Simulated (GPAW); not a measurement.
# GaAs (F-43m) in GPAW: further runs, part 2 of 2

GPAW 26.7.0.

## (5) Equation of state, revTPSS+D4

The input, run.py:

```python
from ase.calculators.mixing import SumCalculator
from ase.eos import EquationOfState
from ase.io import Trajectory, read
from ase.units import GPa
from dftd4.ase import DFTD4
from gpaw import GPAW, PW

atoms = read('POSCAR')

traj = Trajectory('eos.traj', 'w')
volumes, energies = [], []
for x in [0.94, 0.96, 0.98, 1.0, 1.02, 1.04, 1.06]:
    a = atoms.copy()
    a.set_cell(atoms.cell * x**(1 / 3), scale_atoms=True)
    calc = GPAW(mode=PW(600),
                xc='MGGA_X_REVTPSS+MGGA_C_REVTPSS',
                kpts={'size': (8, 8, 8), 'gamma': True},
                occupations={'name': 'fermi-dirac', 'width': 0.05},
                nbands=11,
                convergence={'density': 1e-05, 'energy': 1e-05},
                eigensolver='davidson',
                maxiter=150,
                txt=f'eos-{x:.2f}.txt')
    a.calc = SumCalculator([calc, DFTD4(method='revtpss')])
    energies.append(a.get_potential_energy())
    volumes.append(a.get_volume())
    p = -a.get_stress()[:3].mean() / GPa
    calc.write(f'eos-{x:.2f}.gpw')
    traj.write(a)
    print(f'{x:.2f} {volumes[-1]:10.4f} A^3 {energies[-1]:14.6f} eV {p:9.3f} GPa', flush=True)

v0, e0, B = EquationOfState(volumes, energies, eos='birchmurnaghan').fit()
print(f'V0 = {v0:.4f} A^3, E0 = {e0:.6f} eV, B0 = {B / GPa:.2f} GPa')
```

The input, POSCAR:

```
GaAs
1.0
    0.0000000000      2.8268500000      2.8268500000
    2.8268500000      0.0000000000      2.8268500000
    2.8268500000      2.8268500000      0.0000000000
As Ga
1 1
Direct
    0.7500000000      0.7500000000      0.7500000000
    0.0000000000      0.0000000000      0.0000000000
```

Potentials or basis: GPAW PAW data sets (gpaw-data 1.2.1), pw.

Started as:

```sh
$ OMP_NUM_THREADS=1 python run.py
```

What it wrote:

```text
__  _  _
 | _ |_)|_||  |
 |__||  | ||/\| - 26.7.0

Input parameters:
  mode=PW(ecut=600.0),
  convergence={'density': 1e-05, 'energy': 1e-05},
  eigensolver=Davidson(niter=2),
  kpts=MonkhorstPack(size=(8, 8, 8), gamma=True),
  maxiter=150,
  nbands=11,
  occupations=Occupations(name='fermi-dirac', width=0.05),
  xc=XC(name='MGGA_X_REVTPSS+MGGA_C_REVTPSS')

Diagonalizing LCAO Hamiltonian
Converting LCAO to pw mode

                    As

       Ga

Atoms  # Å, Bohr magnetons
|   | symbol |        x |        y |        z |    initial magnetic moments |
|---|--------|----------|----------|----------|-----------------------------|
| 0 |     As | 4.153714 | 4.153714 | 4.153714 | ( 0.0000,  0.0000,  0.0000) |
| 1 |     Ga | 0.000000 | 0.000000 | 0.000000 | ( 0.0000,  0.0000,  0.0000) |

Unit cell  # Å
| periodic |        x |        y |        z |  lengths |    angles |
|----------|----------|----------|----------|----------|-----------|
|      yes | 0.000000 | 2.769143 | 2.769143 | 3.916160 | 60.000000 |
|      yes | 2.769143 | 0.000000 | 2.769143 | 3.916160 | 60.000000 |
|      yes | 2.769143 | 2.769143 | 0.000000 | 3.916160 | 60.000000 |

Number of symmetries: 24
Symmetry operations  # r_c * U_cc + t_c -> r_c
|    | kind |            matrix            |
|----|------|------------------------------|
|  0 |  E   |  1, 0, 0,  0, 1, 0,  0, 0, 1 |
|  1 |  σ   |  1, 0, 0,  0, 0, 1,  0, 1, 0 |
|  2 |  σ   |  1, 0,-1,  0, 1,-1,  0, 0,-1 |
|  3 |  C3  |  1, 0,-1,  0, 0,-1,  0, 1,-1 |
|  4 |  C3  |  1,-1, 0,  0,-1, 1,  0,-1, 0 |
|  5 |  σ   |  1,-1, 0,  0,-1, 0,  0,-1, 1 |
|  6 |  σ   |  0, 1, 0,  1, 0, 0,  0, 0, 1 |
[... 141 lines left out ...]

convergence criteria:
[... 6 lines left out ...]
|iter     | |      energy | eigst |  dens |
|---------|-|-------------|-------|-------|
|iter:   1| |   47.809327 | +2.46 |       |
|iter:   2| |    6.355432 | -0.04 | -0.94 |
|iter:   3| |    6.371153 | -2.24 | -0.90 |
|iter:   4| |    6.392516 | -2.16 | -0.97 |
|iter:   5| |    6.353465 | -2.37 | -1.27 |
|iter:   6| |    6.355195 | -3.35 | -1.51 |
|iter:   7| |    6.360089 | -3.57 | -1.70 |
|iter:   8| |    6.360318 | -5.01 | -1.89 |
|iter:   9| |    6.361068 | -5.02 | -1.92 |
|iter:  10| |    6.361078 | -5.95 | -2.01 |
|iter:  11| |    6.361724 | -4.36 | -2.03 |
|iter:  12| |    6.361558 | -4.51 | -2.35 |
|iter:  13| |    6.361526 | -5.66 | -3.12 |
|iter:  14| |    6.361524c| -6.88 | -3.86 |
|iter:  15| |    6.361524c| -7.76c| -4.29 |
|iter:  16| |    6.361524c| -9.20c| -5.39c|

Converged in 16 steps
Energy contributions relative to reference atoms: (reference = -114387.645129)

Energy contributions:
  Kinetic:          28.225754
  Coulomb:         -24.202595
  Zero:              0.002072
  External:          0.000000
  Xc:                2.336293
  Entropy:          -0.000000
  Spinorbit:         0.000000
  ----------------------------
  Free energy:       6.361524
  Extrapolated:      6.361524

dipole moment: (-10.539261, -10.539261, -10.539261)  # |e|*Ang

Fermi level: 6.099
Eigenvalues  # (at kpt = [0.000, 0.000, 0.000])
| band index |      eig [eV] | occ [0-2] |
|------------|---------------|-----------|
|          0 |        -7.826 |     2.000 |
|          1 |         5.487 |     2.000 |
|          2 |         5.487 |     2.000 |
|          3 |         5.487 |     2.000 |
|          4 |         6.722 |     0.000 |
|          5 |         9.369 |     0.000 |
|          6 |         9.369 |     0.000 |
|          7 |         9.369 |     0.000 |
|          8 |        13.291 |     0.000 |
|          9 |        15.863 |     0.000 |
|         10 |        15.866 |     0.000 |

Gap: 1.235 eV
Transition (v -> c):
  (s=0, k=0, n=3, [0.00, 0.00, 0.00]) -> (s=0, k=0, n=4, [0.00, 0.00, 0.00])
No difference between direct/indirect transitions

Stress tensor  # eV/Ang^3
|         x |         y |         z |
|-----------|-----------|-----------|
| -0.046985 | -0.000000 | -0.000000 |
| -0.000000 | -0.046985 |  0.000000 |
| -0.000000 |  0.000000 | -0.046985 |

# Writing to eos-0.94.gpw (mode='')
```

eos-0.98.txt:

```text
SCF iterations
|iter     | |      energy | eigst |  dens |
|---------|-|-------------|-------|-------|
|iter:   1| |   47.219145 | +2.57 |       |
|iter:   2| |    6.302640 | -0.04 | -0.97 |
|iter:   3| |    6.333112 | -2.17 | -0.91 |
|iter:   4| |    6.311377 | -2.35 | -1.08 |
|iter:   5| |    6.277413 | -2.64 | -1.29 |
|iter:   6| |    6.303366 | -3.07 | -1.35 |
[... 44 lines left out ...]

Gap: 0.913 eV
Transition (v -> c):
  (s=0, k=0, n=3, [0.00, 0.00, 0.00]) -> (s=0, k=0, n=4, [0.00, 0.00, 0.00])
No difference between direct/indirect transitions

Stress tensor  # eV/Ang^3
|         x |         y |         z |
|-----------|-----------|-----------|
| -0.022457 |  0.000000 | -0.000000 |
|  0.000000 | -0.022457 | -0.000000 |
| -0.000000 | -0.000000 | -0.022457 |

# Writing to eos-0.98.gpw (mode='')
```

Results:

| Quantity | Value |
| --- | --- |
| Equilibrium volume | 22.24 Å³/atom (rough: see the caveat) |
| Bulk modulus | 79 GPa (rough) |

Energy against volume, from the lowest point:
```tsv
volume (Å³/atom)	energy (meV/atom)
21.234	12.11
21.686	3.45
22.138	0.00
22.590	1.16
23.041	6.50
23.493	15.52
23.945	27.83
```

Caveat: the PAW data sets were made with another functional, which shifts forces and pressure a little.

## (6) Against experiment

Step 3. Against the measured gap of GaAs, 1.418 eV (direct; 300 K; “Evidence of valence band perturbations in GaAsN/GaAs(001): A combined variable-angle spectroscopic ellipsometry and modulated photoreflectance investigation”, 2008, arxiv:0805.2212), the calculated 0.92 eV is off by -0.50 eV. 3 values of this kind are on record (1.412 to 1.51 eV); this one was drawn at random among those near their median, those with a stated uncertainty first. The value is that of rSCAN, without temperature or zero-point motion.
